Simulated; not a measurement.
CsCdCl3:

```
Cs Cd Cl
1.0
     5.20000    0.00000    0.00000
     0.00000    5.20000    0.00000
     0.00000    0.00000    5.20000
Cs Cd Cl
1 1 3
Direct
  0.00000 0.00000 0.00000
  0.50000 0.50000 0.50000
  0.50000 0.50000 0.00000
  0.50000 0.00000 0.50000
  0.00000 0.50000 0.50000
```

Base run:

| Item | Value |
| --- | --- |
| Program | unnamed code |
| Functional | r2SCAN |
| Potentials or basis | built-in PAW |
| Cutoff | 500 eV (not typed: the program's choice for these potentials) |
| k mesh | 5 × 5 × 5 |
| Occupations | fermi-dirac, width 0.05 eV |
| Spin | no spin polarisation |

Its results: band gap on the k mesh 2.71 eV, indirect (least direct gap 3.14 eV); pressure 1.3 GPa.

The run is repeated on the same cell with these changes: functional from r2SCAN to PBEsol; cutoff from 500 eV (not typed: the program's choice for these potentials) to 420 eV (not typed: the program's choice for these potentials). What comes out?

Band gap on the k mesh 1.86 eV, indirect (least direct gap 2.28 eV); pressure 0.1 GPa.

r2SCAN gives the wider gap, since meta-GGAs in the generalised Kohn-Sham scheme recover part of the derivative discontinuity.

Caveats: odd divisions of the mesh miss points on the zone boundary, where band edges often lie, so the gap on the mesh can be too wide; spin-orbit coupling is left out, which moves the levels of the heavy elements; the PAW data sets come from PBE, with cores solved anew for the run's functional, which leaves a small shift of forces and pressure; the density of states is complete only up to the lowest level of the last band computed.

A k mesh can miss the band edges.

Of two timed runs behind this (inputs of 5 atoms), the shorter needed 4 s of wall time and the longer 7.8 s, on 2 threads of Intel Xeon Platinum 8259CL (Skylake/Cascade Lake). Launch command: `dft run input.yaml --threads 2 --pin off --max-ram 5632MiB --backend cpu --events-out ev --progress --plain --runs-dir out`. The hosts were shared, and the program was a development build.
